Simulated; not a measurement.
# YSi2Ru2: from the start to rest

The start is YSi2Ru2, a structure type of another compound, with these elements put in. Where does it settle when we relax cell and atoms, and what is it like there?

Computed, not measured: unnamed code, DFT, PBE, spin-orbit coupling, plane waves, PAW.

**Experimental background.**

“Revealing the intrinsic electronic structure and complex fermiology of YRu2Si2 using angle-resolved photoemission spectroscopy”, 2023, arxiv:2304.07871 quotes, for a bulk crystal of YSi2Ru2: lattice constant c 9.546 ± 0.002 Å.

How close the calculation comes is told below.

## 1. The cell

Symmetry: I4/mmm, No. 139, tetragonal system. Conventional cell: a = 3.979 Å, b = 3.979 Å, c = 10.603 Å, α = 90.00°, β = 90.00°, γ = 90.00°. Si (site symmetry 4mm) is surrounded by 4 Ru at 2.39 Å and 1 Si at 2.65 Å and 4 Y at 3.11 Å. Ru (site symmetry -4m2) is surrounded by 4 Si at 2.39 Å. Y (site symmetry 4/mmm) is surrounded by 8 Si at 3.11 Å and 8 Ru at 3.31 Å.

The coordinates stand in the input below.

The first density is read from a saved solution for the starting cell.

## 2. The walk to rest

Contents of input.yaml:

```yaml
crystal:
  lattice:
    - [0.0, 3.978757, 0.0]
    - [3.978757, 0.0, 0.0]
    - [1.989379, 1.989379, -5.301461]
  atoms:
    - { symbol: Si, position: [0.375, 0.375, 0.25] }
    - { symbol: Si, position: [0.625, 0.625, 0.75] }
    - { symbol: Ru, position: [0.75, 0.25, 0.5], spin: 2, spin_axis: [0.33147, 0.33147, -0.88332] }
    - { symbol: Ru, position: [0.25, 0.75, 0.5], spin: 2, spin_axis: [0.33147, 0.33147, -0.88332] }
    - { symbol: "Y", position: [0.0, 0.0, 0.0] }
  symmetry: { tolerance: 0.0003 }
kpoints:
  mp_grid: { grid: [5, 5, 5], shift: [0, 0, 0] }
magnetization:
  noncollinear: true
  spin_orbit: true
scf:
  occupations: { method: fermi_dirac }
  lower_state_search: "off"
hamiltonian:
  pseudopotentials: { kind: paw_fr }
  xc: pbe
basis:
  ecutwfc: 420
  fft_grid_basis: typed
relax:
  max_steps: 80
  cell: { p_target: 0.0 }
  f_tol: 0.03
output:
  forces: true
  stress: true
  eigenvalues: true
  bader: true
  populations: true
  elf: true
  write_potential: true
  volumetric_format: npy
  dos:
    e_range: [-12, 8]
    de: 0.05
    projected: { site_lists: { Ru: [Ru], Si: [Si], "Y": ["Y"] } }
    method: { smearing: { sigma: 0.1, scheme: gaussian } }
  write_density: true
checkpoint:
  read: saved_state
```

Launch:

```bash
> dft run input.yaml --threads 2 --pin off --max-ram 3584MiB --backend cpu --events-out ev --progress --plain --runs-dir out
```

Log, cut to the lines that bear on the results:

```text
Warning: checkpoint.read: basis.xc_grid differs: saved 1, current 2 (points along each axis for each point of the dense box; where the key is left out runs that use forces, runs that use the stress, dielectric runs by a finite field, finite-displacement phonons, runs of [...]
Warning: RAYON_NUM_THREADS=2 ignored (pool sized by the plan → 2); use --threads N
[...]
Pseudopotentials: kind: paw_fr
Pseudopotential: Si, paw_fr, valence charge 4, recommended cutoff 420 eV (normal), Si.paw#standard-fr
Pseudopotential: Ru, paw_fr, valence charge 16, recommended cutoff 420 eV (normal), Ru.paw#standard-fr
Pseudopotential: Y, paw_fr, valence charge 11, recommended cutoff 420 eV (normal), Y.paw#standard-fr
Functional definition: PBE
[...]
Crystal: 5 atoms, lattice volume = 83.925 Å³
Basis set: ecut = 420 eV, 1629 PW (Γ), exchange–correlation on 54×54×90 points (8 copies of the dense FFT grid, shifted against one another)
Bands: 62, of which v1, the nominal top of the filled ones, is band 51 counted from 1 (50 counted from 0)
Symmetry: 2 space group operations + 2 with time reversal
Magnetic group: BNS 12.62 (UNI 69), of the structure as read, at distance tolerance 1.3e-3 Å
k-points: 39 of 125 (time reversal used)
Projection manifold: j_resolved (fully-relativistic pseudo-atomic orbitals)
[...]
Starting moments: Σ|m| = 4 μB on 2 of 5 sites; this step starts from the density that it was given
[...]
SCF iter   1: F=—  HF=-16885.614218 eV  |F-HF|=—  |Δ(HF+E_count)|=         —  Δρ=5.56e-3  dr2=1.46e-2  dr2_m=1.16e-4  ethr=3.25e-5  |M|=1.92e-3 ∫|m|=3.03e-3 μB  |m|>n=0.0e0 m-floor=0.0e0 τ_xc=2.9e-6 mc-row=0.0e0  β_m=0.30  ⟨swp⟩=2.0  Hψ=14009  notcnv=0
[...]
spin=Noncollinear: Kerker preconditioning applied to the charge; magnetization (m_x, m_y, m_z) channels mix plain (no charge-response kernel on spin).
[...]
spin-set hold released at iteration 7 (site moments contracting): the magnetisation degrees of freedom join the quasi-Newton model from the next iteration; the mixer history was flushed
[...]
WARN: the starting moments were not kept: the SCF closed with an absolute magnetisation of 1.9e-5 μB, where they sum to 4 μB in size (2 sites). That is at most 0.1 of that sum. Measured as dr2_m measures the in/out step, that magnetisation stands 8.2e-11 eV from none, at or under the [...]
relax step   1: F+E_penalty+E_count = -16885.62460815 eV  Δ(F+E_penalty+E_count) = +0.000e0 eV  max|allowed force component| = 1.609e-1 eV/Å  Δτ_max = 0.0000 Å  P = +0.684 GPa  Ω = 83.925 Å³  (12 SCF iters, accepted)
[...]
relax step   2: F+E_penalty+E_count = -16885.97881178 eV  Δ(F+E_penalty+E_count) = -3.542e-1 eV  max|allowed force component| = 3.297e-1 eV/Å  Δτ_max = 0.0204 Å  P = -1.446 GPa  Ω = 84.428 Å³  energy of the carried Pulay correction = -1.198e-4 eV  (8 SCF iters, dr2 threshold 5.00e-7 eV, accepted)
[...]
Projection manifold: j_resolved (fully-relativistic pseudo-atomic orbitals)
[...]
SCF iter   1: F=—  HF=-16886.081480 eV  |F-HF|=—  |Δ(HF+E_count)|=         —  Δρ=4.75e-3  dr2=1.32e-2  dr2_m=5.49e-3  ethr=2.48e-5  |M|=2.05e-2 ∫|m|=4.54e-2 μB  |m|>n=0.0e0 m-floor=0.0e0 τ_xc=8.4e-8 mc-row=0.0e0  β_m=0.30  ⟨swp⟩=1.8  Hψ=13346  notcnv=0
```

## 3. The output, continued

Output, continued:

```text
preconditioner: auto → Kerker (q_TF=auto, 2.516 Å⁻¹)  [metal: Δε(μ)=0.011 eV  Ē_g=9.180 eV  σ=0.100 eV  W_gap=0.03  n_scr=30 (ndim 8)  ℏωp=23.4 eV  f_vac=0.000  D(μ)=2.50/eV (n_scr^D=14)]
spin=Noncollinear: Kerker preconditioning applied to the charge; magnetization (m_x, m_y, m_z) channels mix plain (no charge-response kernel on spin).
SCF iter   2: F=—  HF=-16886.082740 eV  |F-HF|=—  |Δ(HF+E_count)|=   1.26e-3  Δρ=3.58e-3  dr2=5.58e-3  dr2_m=3.13e-3  ethr=2.48e-5  |M|=1.64e-2 ∫|m|=3.55e-2 μB  |m|>n=0.0e0 m-floor=0.0e0 τ_xc=2.6e-6 mc-row=0.0e0  β_m=0.64  ⟨swp⟩=1.0  Hψ=2418  notcnv=0
SCF iter   3: F=—  HF=-16886.084863 eV  |F-HF|=—  |Δ(HF+E_count)|=   2.12e-3  Δρ=1.02e-3  dr2=1.68e-3  dr2_m=1.35e-4  ethr=1.09e-5  |M|=5.00e-3 ∫|m|=9.37e-3 μB  |m|>n=0.0e0 m-floor=0.0e0 τ_xc=1.1e-6 mc-row=0.0e0  β_m=0.62  ⟨swp⟩=2.0  Hψ=3845  notcnv=0
SCF iter   4: F=—  HF=-16886.084786 eV  |F-HF|=—  |Δ(HF+E_count)|=   7.73e-5  Δρ=2.98e-4  dr2=6.83e-5  dr2_m=4.20e-6  ethr=3.29e-6  |M|=1.53e-3 ∫|m|=2.95e-3 μB  |m|>n=0.0e0 m-floor=0.0e0 τ_xc=2.4e-7 mc-row=0.0e0  β_m=0.81  ⟨swp⟩=2.0  Hψ=3094  notcnv=0
SCF iter   5: F=—  HF=-16886.084579 eV  |F-HF|=—  |Δ(HF+E_count)|=   2.07e-4  Δρ=6.69e-5  dr2=6.83e-6  dr2_m=3.57e-7  ethr=1.34e-7  |M|=4.32e-5 ∫|m|=5.36e-4 μB  |m|>n=0.0e0 m-floor=0.0e0 τ_xc=8.6e-9 mc-row=0.0e0  β_m=0.90  ⟨swp⟩=2.0  Hψ=4316  notcnv=0
iter 6 did not close the SCF: its close was put off for a magnetic moment that had not settled (scf_convergence_deferred on its scf_iter line)
SCF iter   6: F=-16886.084578 eV  HF=-16886.084578 eV  |F-HF|=1.06e-7  |Δ(HF+E_count)|=   2.86e-7  Δρ=1.55e-5  dr2=3.24e-7  dr2_m=2.25e-8  ethr=9.80e-10  |M|=2.56e-5 ∫|m|=1.32e-4 μB  |m|>n=0.0e0 m-floor=0.0e0 τ_xc=2.5e-11 mc-row=0.0e0  β_m=0.95  ⟨swp⟩=8.8  Hψ=17581  notcnv=0
iter 7 did not close the SCF: its close was put off for a magnetic moment that had not settled (scf_convergence_deferred on its scf_iter line)
SCF iter   7: F=-16886.084578 eV  HF=-16886.084578 eV  |F-HF|=7.62e-9  |Δ(HF+E_count)|=   1.81e-8  Δρ=3.56e-6  dr2=1.66e-8  dr2_m=6.85e-10  ethr=6.35e-10  |M|=1.80e-5 ∫|m|=3.96e-5 μB  |m|>n=0.0e0 m-floor=0.0e0 τ_xc=5.1e-12 mc-row=0.0e0  β_m=0.98  ⟨swp⟩=6.0  Hψ=15243  notcnv=0
SCF iter   8: F=-16886.084578 eV  HF=-16886.084578 eV  |F-HF|=8.00e-11  |Δ(HF+E_count)|=  3.38e-10  Δρ=7.46e-7  dr2=5.87e-10  dr2_m=4.38e-11  ethr=3.26e-11  |M|=3.66e-6 ∫|m|=1.11e-5 μB  |m|>n=0.0e0 m-floor=0.0e0 τ_xc=3.0e-13 mc-row=0.0e0  ⟨swp⟩=5.2  Hψ=12810  notcnv=0
the starting moments were not kept: the SCF closed with an absolute magnetisation of 1.1e-5 μB, where they sum to 4 μB in size (2 sites). That is at most 0.1 of that sum. Measured as dr2_m measures the in/out step, that magnetisation stands 1.5e-11 eV from none, at or under the dr2_threshold of 5.0e-7 eV: it is no larger than a step whose dr2_m would equal this threshold.
SCF 3 converged in 8 iterations: F = -16886.084578 eV  dr2 = 5.87e-10
relax step   3: F+E_penalty+E_count = -16886.08457835 eV  Δ(F+E_penalty+E_count) = -1.058e-1 eV  max|allowed force component| = 2.550e-1 eV/Å  Δτ_max = 0.0236 Å  P = +0.734 GPa  Ω = 82.993 Å³  energy of the carried Pulay correction = +2.239e-4 eV  (8 SCF iters, dr2 threshold 5.00e-7 eV, accepted)
[... 16 lines left out ...]
relax step   4: F+E_penalty+E_count = -16886.09061709 eV  Δ(F+E_penalty+E_count) = -6.039e-3 eV  max|allowed force component| = 4.579e-2 eV/Å  Δτ_max = 0.0185 Å  P = -0.466 GPa  Ω = 83.863 Å³  energy of the carried Pulay correction = +1.479e-5 eV  (7 SCF iters, dr2 threshold 5.00e-7 eV, accepted)
[... 15 lines left out ...]
relax step   5: F+E_penalty+E_count = -16886.09102397 eV  Δ(F+E_penalty+E_count) = -4.069e-4 eV  max|allowed force component| = 1.178e-2 eV/Å  Δτ_max = 0.0013 Å  P = -0.081 GPa  Ω = 83.687 Å³  energy of the carried Pulay correction = +5.682e-5 eV  (6 SCF iters, dr2 threshold 5.00e-7 eV, accepted)
[... 13 lines left out ...]
relax step   6: F+E_penalty+E_count = -16886.09104639 eV  Δ(F+E_penalty+E_count) = -2.242e-5 eV  max|allowed force component| = 2.743e-4 eV/Å  Δτ_max = 0.0006 Å  P = +0.001 GPa  Ω = 83.655 Å³  energy of the carried Pulay correction = +6.456e-5 eV  (5 SCF iters, dr2 threshold 2.03e-8 eV, accepted)
Basis set: ecut = 420 eV, 1637 PW (Γ), exchange–correlation on 60×60×80 points (8 copies of the dense FFT grid, shifted against one another)
Projection manifold: j_resolved (fully-relativistic pseudo-atomic orbitals)
Initial wavefunctions: pseudopotential atomic-orbital guess (no wavefunctions were taken with the density)
iter 1 solved again at ethr=2.68e-7 eV; its pass at ethr=3.10e-3 eV (dr2=1.37e-4 eV) is discarded
SCF iter   1: F=—  HF=-16886.091626 eV  |F-HF|=—  |Δ(HF+E_count)|=         —  Δρ=2.94e-4  dr2=4.61e-6  dr2_m=4.20e-12  ethr=2.68e-7  |M|=5.22e-7 ∫|m|=3.79e-6 μB  |m|>n=0.0e0 m-floor=0.0e0 τ_xc=6.9e-13 mc-row=0.0e0  β_m=0.30  ⟨swp⟩=3.0  Hψ=16505  notcnv=0
spin=Noncollinear: Kerker preconditioning applied to the charge; magnetization (m_x, m_y, m_z) channels mix plain (no charge-response kernel on spin).
SCF iter   2: F=—  HF=-16886.091676 eV  |F-HF|=—  |Δ(HF+E_count)|=   5.01e-5  Δρ=2.05e-4  dr2=2.08e-6  dr2_m=2.35e-12  ethr=9.04e-9  |M|=8.15e-7 ∫|m|=2.75e-6 μB  |m|>n=0.0e0 m-floor=0.0e0 τ_xc=4.3e-13 mc-row=0.0e0  β_m=0.60  ⟨swp⟩=1.2  Hψ=2456  notcnv=0
SCF iter   3: F=—  HF=-16886.091726 eV  |F-HF|=—  |Δ(HF+E_count)|=   5.03e-5  Δρ=1.88e-5  dr2=6.39e-8  dr2_m=3.65e-13  ethr=4.07e-9  |M|=5.92e-7 ∫|m|=1.20e-6 μB  |m|>n=0.0e0 m-floor=0.0e0 τ_xc=1.6e-13 mc-row=0.0e0  β_m=0.64  ⟨swp⟩=3.0  Hψ=4715  notcnv=0
SCF iter   4: F=—  HF=-16886.091727 eV  |F-HF|=—  |Δ(HF+E_count)|=   3.28e-7  Δρ=6.30e-6  dr2=9.05e-9  dr2_m=1.35e-13  ethr=1.25e-10  |M|=3.25e-7 ∫|m|=6.77e-7 μB  |m|>n=0.0e0 m-floor=0.0e0 τ_xc=6.3e-14 mc-row=0.0e0  β_m=0.72  ⟨swp⟩=2.0  Hψ=3230  notcnv=0
SCF iter   5: F=—  HF=-16886.091727 eV  |F-HF|=—  |Δ(HF+E_count)|=   1.72e-7  Δρ=2.50e-6  dr2=1.27e-9  dr2_m=2.12e-14  ethr=1.77e-11  |M|=1.39e-7 ∫|m|=3.07e-7 μB  |m|>n=0.0e0 m-floor=0.0e0 τ_xc=6.9e-15 mc-row=0.0e0  β_m=0.85  ⟨swp⟩=2.2  Hψ=4150  notcnv=0
SCF iter   6: F=-16886.091727 eV  HF=-16886.091727 eV  |F-HF|=1.64e-10  |Δ(HF+E_count)|=   5.07e-9  Δρ=5.03e-7  dr2=8.02e-11  dr2_m=2.70e-15  ethr=1.00e-12  |M|=3.80e-8 ∫|m|=9.95e-8 μB  |m|>n=0.0e0 m-floor=0.0e0 τ_xc=1.1e-16 mc-row=0.0e0  ⟨swp⟩=7.0  Hψ=12298  notcnv=0
the starting moments were not kept: the SCF closed with an absolute magnetisation of 9.9e-8 μB, where they sum to 4 μB in size (2 sites). That is at most 0.1 of that sum. Measured as dr2_m measures the in/out step, that magnetisation stands 8.5e-16 eV from none, at or under the dr2_threshold of 2.5e-10 eV: it is no larger than a step whose dr2_m would equal this threshold.
SCF 7 converged in 6 iterations: F = -16886.091727 eV  dr2 = 8.02e-11
relax step   7: F+E_penalty+E_count = -16886.09172668 eV  Δ(F+E_penalty+E_count) = -6.803e-4 eV  max|allowed force component| = 6.644e-4 eV/Å  Δτ_max = 0.0000 Å  P = +0.018 GPa  Ω = 83.655 Å³  stress off target by 3.21e-2 GPa  SCF on the basis re-selected at this cell (its energy is not comparable with the rows above)  (6 SCF iters)
basis re-selected at this cell: Δ(F+E_penalty+E_count) = -6.803e-4 eV, ΔP = +0.017 GPa vs the last step (what re-selecting the basis moved, of the pressure what is left beyond the Pulay correction that the steps carried, after the strain that the cell walked since its last selection, with what the two solves' SCF thresholds leave and, on support functions, any second-order correction that the steps lacked; it is no measure of the basis error at this ecutwfc). The dense FFT grid was sized anew with the basis: this SCF ran on 30×30×40 points, the steps before it on 27×27×45, so part of this shift can come from that change (see relax.cell in the input reference). This SCF's stress stands 3.21e-2 GPa from its target on what of the cell is left free (relax.cell.stress_tol is 5.00e-2 GPa) and its largest allowed force component is 6.64e-4 eV/Å (relax.f_tol is 3.00e-2 eV/Å): within both
SCF converged after 6 iterations
Magnetization: |M| = 0.0000 μB,  M = (+0.0000, +0.0000, -0.0000) μB
Absolute magnetization: 0.0000 μB (∫|m|, with the PAW one-centre terms)
  site 0: m = (-0.0000, -0.0000, +0.0000) μB, |m| = 0.0000 μB  (R = 0.98 Å)
  site 1: m = (-0.0000, -0.0000, +0.0000) μB, |m| = 0.0000 μB  (R = 0.98 Å)
  site 2: m = (+0.0000, +0.0000, -0.0000) μB, |m| = 0.0000 μB  (R = 0.98 Å)
  site 3: m = (+0.0000, +0.0000, -0.0000) μB, |m| = 0.0000 μB  (R = 0.98 Å)
  site 4: m = (-0.0000, -0.0000, -0.0000) μB, |m| = 0.0000 μB  (R = 1.31 Å)
Free energy (F): -16886.091727 eV
Harris-Foulkes:  -16886.091727 eV  (|F-HF|=1.64e-10)
Internal energy: -16886.011720 eV  (E = F + TS)
E sigma→0 (E₀):  -16886.051724 eV
Entropy (-TS):   -0.080006 eV (-16.001 meV/atom)
Fermi energy:    14.481198 eV
--- Per-component energies (eV) ---
  E_band       = -363.811387
  E_kinetic    = 1424.537014
  E_local      = -4629.833741  (includes V_loc(G=0)·N_el)
  E_nonlocal   = 787.410091
  E_hartree    = 1667.276943
  E_xc         = -669.440113
  E_vxc        = -777.194772  (∫ρ·V_xc dr)
  E_paw        = -10776.725096  (= ΣΔE_a)
  E_vpaw       = -503.283718  (= ΣTr[D̂ρ^β])
  E_aug_tail   = -0.000324  (compensation charges beyond the density's cutoff)
  E_ewald      = -4689.236494
  E_smearing   = -0.080006  (= −TS)
  E_closure    = -0.000000  (closes the sum)
  Σ components = -16886.091727   (vs F -16886.091727, Δ=0.00e0)
--- Forces (eV/Å), atoms counted from 1 ---
  atom   1  Si     0.00000006     0.00000006    -0.00066436
  atom   2  Si    -0.00000006    -0.00000006     0.00066436
  atom   3  Ru     0.00000002    -0.00000002     0.00000000
  atom   4  Ru    -0.00000002     0.00000002    -0.00000000
  atom   5  Y      0.00000000     0.00000000     0.00000000
  max |Σ_I F_I| component: 1.08e-19 eV/Å
--- Stress (GPa, compression-positive) ---
        0.032079       0.000000       0.000000
        0.000000       0.032079       0.000000
        0.000000       0.000000      -0.009042
  P = ⅓ Tr σ = 0.0184 GPa (0.184 kbar)
--- Band table (eV; the first three rows and the last of 39) ---
  k-point 0: bands = ["-57.5418", "-57.5418", "-57.5042", "-57.5042", "-29.9703", "-29.9703", "-29.8624", "-29.8624", "-27.8567", "-27.8567", "-26.6994", "-26.6994", "-26.5093", "-26.5093", "-26.4745", "-26.4745", "-26.4697", "-26.4697", "-8.8394", "-8.8394", "-7.4244", "-7.4244", "-7.3768", "-7.3768", "4.2377", "4.2377", "7.2296", "7.2296", "8.9749", "8.9749", "10.5912", "10.5912", "10.6238", "10.6238", "10.7819", "10.7819", "12.4946", "12.4946", "12.8507", "12.8507", "12.8618", "12.8618", "13.7138", "13.7138", "13.9879", "13.9879", "14.1217", "14.1217", "14.2113", "14.2113", "14.3368", "14.3368", "14.5857", "14.5857", "15.9389", "15.9389", "17.5308", "17.5308", "17.7212", "17.7212", "17.7422", "17.7422"]
  k-point 1: bands = ["-57.5418", "-57.5418", "-57.5042", "-57.5042", "-29.9703", "-29.9703", "-29.8628", "-29.8628", "-27.8578", "-27.8578", "-26.6995", "-26.6995", "-26.5092", "-26.5092", "-26.4726", "-26.4726", "-26.4697", "-26.4697", "-8.8404", "-8.8404", "-7.4234", "-7.4234", "-7.3817", "-7.3817", "4.4822", "4.4822", "6.7845", "6.7845", "9.1868", "9.1868", "10.5845", "10.5845", "10.6261", "10.6261", "10.8082", "10.8082", "12.1009", "12.1009", "12.6478", "12.6478", "12.6739", "12.6739", "12.8635", "12.8635", "14.3221", "14.3221", "14.3519", "14.3519", "14.4896", "14.4896", "14.5377", "14.5377", "15.6312", "15.6312", "15.9385", "15.9385", "17.3459", "17.3459", "18.2438", "18.2438", "18.2780", "18.2780"]
  k-point 2: bands = ["-57.5418", "-57.5418", "-57.5042", "-57.5042", "-29.9703", "-29.9703", "-29.8634", "-29.8634", "-27.8596", "-27.8596", "-26.6996", "-26.6996", "-26.5091", "-26.5091", "-26.4696", "-26.4696", "-26.4694", "-26.4694", "-8.8421", "-8.8421", "-7.4218", "-7.4218", "-7.3895", "-7.3895", "5.1079", "5.1079", "6.0167", "6.0167", "9.1614", "9.1614", "10.5856", "10.5856", "10.6446", "10.6446", "10.8518", "10.8518", "11.8630", "11.8630", "12.2560", "12.2560", "12.3504", "12.3504", "12.3690", "12.3690", "14.4150", "14.4150", "14.8042", "14.8042", "14.8617", "14.8617", "15.5096", "15.5096", "15.9381", "15.9381", "16.8065", "16.8065", "17.0728", "17.0728", "18.1569", "18.1569", "18.5908", "18.5908"]
  k-point 38: bands = ["-57.5246", "-57.5246", "-57.5210", "-57.5210", "-29.9254", "-29.9254", "-29.9149", "-29.9149", "-27.8525", "-27.8525", "-26.6344", "-26.6344", "-26.6187", "-26.6187", "-26.4569", "-26.4569", "-26.4488", "-26.4488", "-8.8735", "-8.8735", "-7.4898", "-7.4898", "-7.3927", "-7.3927", "5.7667", "5.7667", "7.5593", "7.5593", "9.6621", "9.6621", "9.7266", "9.7266", "11.1194", "11.1194", "11.6391", "11.6391", "11.9514", "11.9514", "12.0281", "12.0281", "12.2377", "12.2377", "12.3135", "12.3135", "12.6181", "12.6181", "13.2392", "13.2392", "13.8464", "13.8464", "14.1344", "14.1344", "14.9419", "14.9419", "16.3121", "16.3121", "16.5748", "16.5748", "18.1016", "18.1016", "18.6761", "18.6761"]
--- Relaxed structure (6 steps of the walk, 6 accepted, 1 SCFs on fresh bases) ---
  F+E_penalty+E_count = -16886.09172668 eV   max|allowed force component| = 6.644e-4 eV/Å   (the final SCF, on the basis selected at the relaxed cell)
  cell:  # Å, volume = 83.6549 Å³
    - [-2.816715327731296e-9, 4.1708353771947975, 2.1285198291173977e-7]
    - [4.1708353771947975, -2.816715327731296e-9, 2.1285198291173977e-7]
    - [2.085417927714211, 2.085417927714211, -4.808896327951671]
  atoms:
    - { symbol: Si, position: [0.36892775872753436, 0.36892775872753436, 0.2621444786861008] }
    - { symbol: Si, position: [0.6310722412724656, 0.6310722412724656, 0.7378555213138991] }
    - { symbol: Ru, position: [0.7499999993809594, 0.25000000061904054, 0.49999999999999994] }
    - { symbol: Ru, position: [0.25000000061904054, 0.7499999993809594, 0.49999999999999994] }
    - { symbol: Y, position: [1.55924437455049e-26, -1.6631940370986167e-25, 1.4531314627322272e-35] }
--- Löwdin populations: 5 sites ---
  site symbol       q [e]
     0     Si      4.0857
     1     Si      4.0857
     2     Ru     16.0180
     3     Ru     16.0180
     4      Y     10.4367
  spilling = 0.006978 (of n_electrons = 51.000000)
--- Bader charges: 5 sites ---
  site symbol  charge [e]  shift [e]  m_x [muB]  m_y [muB]  m_z [muB]
     0     Si      0.1542     0.0073     0.0000     0.0000     0.0000
     1     Si      0.1542     0.0073     0.0000     0.0000     0.0000
     2     Ru     -1.0115     0.0073     0.0000     0.0000     0.0000
     3     Ru     -1.0115     0.0073     0.0000     0.0000     0.0000
     4      Y      1.7146     0.0000     0.0000     0.0000     0.0000
  estimated error of the sums over rays = 9.6e-4 e
```

It took 6.1 min on 2 threads of Arm Neoverse V1, shared host; peak memory 0.88 GiB.

The steps of the relaxation:

```csv
step,energy from step 1 (eV/cell),largest force component (eV/Å),pressure (GPa),volume (Å³)
1,0.0000,0.1609,0.68,83.92
2,-0.3542,0.3297,-1.45,84.43
3,-0.4600,0.2550,0.73,82.99
4,-0.4660,0.0458,-0.47,83.86
5,-0.4664,0.0118,-0.08,83.69
6,-0.4664,0.0003,0.00,83.65
7,-0.4671,0.0007,0.02,83.65
```

Step 1 is the start. Step 7 repeats the geometry before on a plane-wave basis chosen anew for that cell, so the energy can jump there without any move; the table keeps such jumps.

| input's cell | before | after | change |
| --- | --- | --- | --- |
| a (Å) | 3.979 | 4.171 | +4.8 % |
| b (Å) | 3.979 | 4.171 | +4.8 % |
| c (Å) | 6.002 | 5.641 | -6.0 % |
| α (°) | 70.64 | 68.30 | -2.34° |
| β (°) | 70.64 | 68.30 | -2.34° |
| volume (Å³/atom) | 16.78 | 16.73 | -0.3 % |

The largest move, 0.06 Å, apart from the change of the cell, is shared by several atoms, Si2 among them.

## 4. Density of states

Counts of states in windows (eV from the Fermi level; Gaussian smearing of 0.1 eV), total and projected:

```csv
from,to,total,Ru d,Si s,Si p,Y d
-8.0,-7.0,1.36,0.29,0.64,0.15,0.10
-7.0,-6.0,0.48,0.12,0.26,0.05,0.02
-6.0,-5.0,0.68,0.26,0.01,0.28,0.04
-5.0,-4.0,2.88,1.19,0.05,1.14,0.14
-4.0,-3.0,4.71,2.78,0.03,1.36,0.33
-3.0,-2.0,5.08,3.32,0.09,1.10,0.30
-2.0,-1.0,5.58,4.11,0.06,0.75,0.42
-1.0,0.0,4.07,2.84,0.06,0.47,0.50
0.0,1.0,1.74,0.72,0.04,0.28,0.49
1.0,2.0,2.69,1.31,0.03,0.41,0.74
2.0,3.0,2.53,0.83,0.06,0.37,1.05
```

The bands computed are complete only to about 3.3 eV above the Fermi level.

(Continued in part 2 of 2.)
